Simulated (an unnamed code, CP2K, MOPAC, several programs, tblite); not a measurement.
Energy against volume for K2S (started from an entry of an open crystallographic database), at fixed shape and fractional coordinates, computed by several methods (PBE and r2SCAN, where shown, with plane waves in the unnamed code); the cell shown is that of r2SCAN. It is cubic, Fm-3m (No. 225); a = 7.405 Å in the conventional setting, 33.84 Å³ an atom. K is surrounded by 4 S at 3.21 Å; S is surrounded by 8 K at 3.21 Å. No spin polarisation and no zero-point or thermal motion. Energies count from each curve's lowest point; fits are third-order Birch-Murnaghan.

```cif
data_structure
_symmetry_space_group_name_H-M 'Fm-3m'
_symmetry_Int_Tables_number 225
_cell_length_a 7.4054
_cell_length_b 7.4054
_cell_length_c 7.4054
_cell_angle_alpha 90.000
_cell_angle_beta 90.000
_cell_angle_gamma 90.000
_cell_volume 406.12
loop_
_atom_site_label
_atom_site_type_symbol
_atom_site_symmetry_multiplicity
_atom_site_Wyckoff_symbol
_atom_site_fract_x
_atom_site_fract_y
_atom_site_fract_z
_atom_site_occupancy
K1 K 8 c 0.25000 0.75000 0.75000 1
S1 S 4 a 0.00000 0.00000 0.00000 1
```

GFN2-xTB (tblite), on the shape of the cell shown, as a cluster of 96 atoms at the zone centre:
```csv
V (Å³/atom),E (meV/atom)
29.782,233.06
31.813,145.52
33.843,81.57
35.874,34.60
37.904,0.00
```
This method gives a far smaller gap than DFT in a full basis, or none.
The lowest point is an end point, so the minimum isn't bracketed.

PM7 (MOPAC), on the shape of the cell shown, as a cluster of 96 atoms at the zone centre:
```tsv
V (Å³/atom)	E (meV/atom)
29.782	44.07
31.813	0.00
33.843	19.91
35.874	64.74
37.904	121.61
```
The points scatter about a smooth fit, so no fit is quoted.

PBE/DZVP (CP2K), on the shape of the cell shown:
```tsv
V (Å³/atom)	E (meV/atom)
29.782	52.77
31.813	15.39
33.843	0.00
35.874	0.68
37.904	13.13
```
V₀ = 34.73 Å³ an atom and B₀ = 19 GPa.

Question: PBE, on the shape of its own relaxed cell, gives

| V (Å³/atom) | E (meV/atom) |
| --- | --- |
| 32.537 | 8.11 |
| 33.576 | 1.96 |
| 34.614 | 0.00 |
| 35.653 | 1.61 |
| 36.691 | 6.26 |

What equilibrium volume and bulk modulus follow?

Answer: V₀ = 34.64 Å³ an atom and B₀ = 18 GPa.

light PBE (260 eV, its own mesh), on the shape of the cell shown:

| V (Å³/atom) | E (meV/atom) |
| --- | --- |
| 31.136 | 30.16 |
| 32.489 | 14.97 |
| 33.843 | 0.00 |
| 35.197 | 6.52 |
| 36.551 | 6.83 |
| 37.904 | 16.37 |

The points scatter about a smooth fit, as a low cutoff and a light mesh can make them, so no fit is quoted.

Wall time of the runs, where recorded: PBE single point in the unnamed code (11 runs, 3 atoms), 0.35 to 1.1 s each on 2 threads. They ran on Arm Neoverse V1. Each time covers all that its run computed. The hosts were shared, and the unnamed code was a development build.
